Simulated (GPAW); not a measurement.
Crystal: ZrO2.

```
Zr O
1.0
     4.86771    0.00000    0.00000
     0.00000    4.86771    0.00000
     0.00000    0.00000    3.25880
Zr O
2 4
Cartesian
  2.4339 2.4339 1.6294
  0.0000 0.0000 0.0000
  1.4876 3.3801 0.0000
  3.9214 3.9214 1.6294
  0.9463 0.9463 1.6294
  3.3801 1.4876 0.0000
```

Measurements of this composition are mostly on another form, of space group No. 14.

Base run:

```yaml
Program: GPAW 26.7.0
Functional: GLLB-SC
Potentials_or_basis: the program's PAW data sets (release 1.2.1) made for this functional
Cutoff: 550 eV
Basis: pw
k_mesh: 5 × 5 × 7
Occupations: fermi-dirac, width 0.001 eV
Spin: no spin polarisation
```

Its results: band gap on the k mesh, kohn-sham part alone 5.18 eV, direct.

The run is repeated on the same cell with these changes: functional from GLLB-SC to LDA; cutoff from 550 eV to 600 eV; occupations from fermi-dirac, width 0.001 eV to fermi-dirac, width 0.05 eV. What comes out?

Band gap on the k mesh 3.49 eV, direct.

Caveats: an odd mesh through Γ misses points on the zone boundary, where band edges often lie; a model potential gives levels but no total energy (some runs); the long-wavelength limit can be off by several per cent where d states take part (some runs); response on these states lacks terms of the Hamiltonian (some runs).

Time and hardware: of two timed runs behind this (inputs of 6 atoms), the shorter took 77 s of wall time and the longer 4.4 min, on one thread of Arm Neoverse V1 or Arm Neoverse V2. Among them: LDA single point, 77 s. The hosts were shared with other jobs, which can slow a run.
